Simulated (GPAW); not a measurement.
Write an ASE script for GPAW 26.7.0 that does the following.

```
Task                : equation of state
Functional          : PBE
Potentials or basis : GPAW PAW data sets (gpaw-data 1.2.1)
Basis               : lcao:dzp
Grid spacing        : 0.18 Å
k mesh              : 10 × 10 × 10
Occupations         : fermi-dirac, width 0.05 eV
Spin                : no spin polarisation
Maxiter             : 150
Eos scales          : [0.94, 0.96, 0.98, 1.0, 1.02, 1.04, 1.06]
```

The structure of SiC (Moissanite 3C) lies in SiC.cif:

```cif
data_SiC
_cell_length_a 3.08157135
_cell_length_b 3.08157135
_cell_length_c 3.08157135
_cell_angle_alpha 60.00000000
_cell_angle_beta 60.00000000
_cell_angle_gamma 60.00000000
_space_group_name_H-M_alt 'P1'
_space_group_name_Hall 'P 1'
_space_group_IT_number 1
loop_
_space_group_symop_operation_xyz
'x,y,z'
loop_
_atom_site_label
_atom_site_type_symbol
_atom_site_symmetry_multiplicity
_atom_site_Wyckoff_symbol
_atom_site_fract_x
_atom_site_fract_y
_atom_site_fract_z
_atom_site_occupancy
Si1 Si 1 a 0.0000000000 0.0000000000 0.0000000000 1
C1 C 1 a 0.7500000000 0.7500000000 0.7500000000 1
```

These files were run (other wordings do the same):

run.py

```python
from ase.eos import EquationOfState
from ase.io import Trajectory, read
from ase.units import GPa
from gpaw import GPAW

atoms = read('SiC.cif')

traj = Trajectory('eos.traj', 'w')
volumes, energies = [], []
for x in [0.94, 0.96, 0.98, 1.0, 1.02, 1.04, 1.06]:
    a = atoms.copy()
    a.set_cell(atoms.cell * x**(1 / 3), scale_atoms=True)
    calc = GPAW(mode='lcao',
                h=0.18,
                basis='dzp',
                xc='PBE',
                kpts={'size': (10, 10, 10), 'gamma': True},
                occupations={'name': 'fermi-dirac', 'width': 0.05},
                convergence={'density': 1e-05, 'energy': 1e-05},
                maxiter=150,
                txt=f'eos-{x:.2f}.txt')
    a.calc = calc
    energies.append(a.get_potential_energy(force_consistent=True))
    volumes.append(a.get_volume())
    calc.write(f'eos-{x:.2f}.gpw')
    traj.write(a)
    print(f'{x:.2f} {volumes[-1]:10.4f} A^3 {energies[-1]:14.6f} eV', flush=True)

v0, e0, B = EquationOfState(volumes, energies, eos='birchmurnaghan').fit()
print(f'V0 = {v0:.4f} A^3, E0 = {e0:.6f} eV, B0 = {B / GPa:.2f} GPa')
```

Potentials or basis: GPAW PAW data sets (gpaw-data 1.2.1), lcao:dzp.

Command:

```sh
$ OMP_NUM_THREADS=1 python run.py
```

It gave:

```yaml
Equilibrium_volume: "10.86 Å³/atom (rough: see the caveat)"
Bulk_modulus: 1435 GPa (rough)
```

Caveat: the energies scatter about the fit; the fit is doubtful: noisy points or a state that changes with volume; the basis of atomic orbitals isn't converged, which shifts pressures, moduli and gaps.

It took 8.2 min on 1 thread of Intel(R) Xeon(R) Platinum 8488C (Sapphire Rapids), with other jobs on the host, peak memory 0.27 GiB.
